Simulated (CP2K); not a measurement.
# AlNi3 in CP2K: the effect of starting spin order

AlNi3:

```
Ni Al
1.0
     3.52305    0.00000    0.00000
     0.00000    3.52305    0.00000
     0.00000    0.00000    3.52305
Ni Al
3 1
Cartesian
  1.7615 1.7615 0.0000
  1.7615 0.0000 1.7615
  0.0000 1.7615 1.7615
  0.0000 0.0000 0.0000
```

The cell is a database's computed one.

Alike in all runs:

| Property | Result |
| --- | --- |
| Program | CP2K 2026.2 |
| Task | single point |
| Functional | PBE |
| Potentials or basis | GTH_POTENTIALS Ni GTH-PBE-q18; POTENTIAL_UZH Al GTH-PBE-q3; DZVP-MOLOPT-SR-GTH, DZVP-MOLOPT-PBE-GTH basis |
| Density cutoff | 8163 eV |
| k mesh | 6 × 6 × 6 |
| Occupations | fermi-dirac, width 0.05 eV |

```csv
starting spin order,energy over the lowest run (meV/atom),final net moment (μB),final largest site moment (μB)
ferromagnetic,0.0,0.74,0.25
"ferromagnetic start, larger moments",0.0,0.74,0.25
antiferromagnetic,0.0,0.74,0.25
non-magnetic,?,?,?
ferrimagnetic,0.0,0.74,0.25
spin-polarised from zero moments,0.0,0.74,0.25
```

**Question.** What does the run with starting spin order non-magnetic give?

**Answer.** Energy over the lowest run 8.5 meV/atom; final net moment 0.00 μB; final largest site moment 0.00 μB.

Time and hardware: 6 timed runs behind this (PBE single point; inputs of 4 atoms) took 51 s to 4.4 min of wall time each (median 2 min), on one thread of Arm Neoverse V1. Launch command: `OMP_NUM_THREADS=1 cp2k.psmp -i alni3_scf.inp -o alni3_scf.out`. The hosts were shared, so the times are rough.
